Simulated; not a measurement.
**LiAlGeO4 — coordination and 27Al quadrupole coupling**

Cell: a computed structure from the Materials Project (it need not be an observed phase), atoms as given.

Space group R3:H (No. 146); a = 13.7695, c = 9.1745 Å, γ = 120.00°.

```
site  Wyckoff  site symmetry       x       y       z
 Li1       9b              1  0.1897  0.9796  0.7511
 Li4       9b              1  0.8101  0.0201  0.2498
 Al7       9b              1  0.4526  0.1377  0.4152
Al10       9b              1  0.8045  0.0152  0.5826
Ge13       9b              1  0.5480  0.8629  0.5842
Ge16       9b              1  0.1964  0.9849  0.4167
 O19       9b              1  0.3318  0.0038  0.4160
 O22       9b              1  0.6685  0.9958  0.5847
 O25       9b              1  0.9247  0.7954  0.7499
 O28       9b              1  0.0755  0.2051  0.2509
 O31       9b              1  0.2122  0.1191  0.4316
 O34       9b              1  0.7870  0.8799  0.5676
 O37       9b              1  0.2161  0.7639  0.7338
 O40       9b              1  0.7833  0.2355  0.2658
```

One atom of each set is listed; the run and its k-mesh use a cell of 42 atoms with edges of 8.52, 8.52, 8.52 Å.

The numbers come from a DFT calculation (r2SCAN, plane waves and PAW, scalar-relativistic, 500 eV cutoff, Γ-centred 3×3×3 k-points, Fermi–Dirac smearing 0.02 eV).

Q(27Al) = 146.6 mb.

(1) Order the Al environments from the weakest to the strongest quadrupole coupling.
A. Al10: 4 O at 1.75–1.76 Å
B. Al7: 4 O at 1.75–1.77 Å

## Answers

(1) B (2.32 MHz, η = 0.64), A (2.96 MHz, η = 0.93).

Like point charges on the first shell alone (each adding as 1/d³) would give the same order.

With these PAW files V_zz is typically within 2 to 3 % of all-electron values, but misses above 10 % occur on Al.

The run behind this (42 atoms in its input) took 88 s (wall time) on one thread of Intel Xeon Platinum 8488C (Sapphire Rapids). Launch command: `dft run input.yaml --threads 1 --pin off --max-ram 2560MiB --backend cpu --events-out ev --progress --plain --runs-dir out`. The host was shared, and the program was a development build.
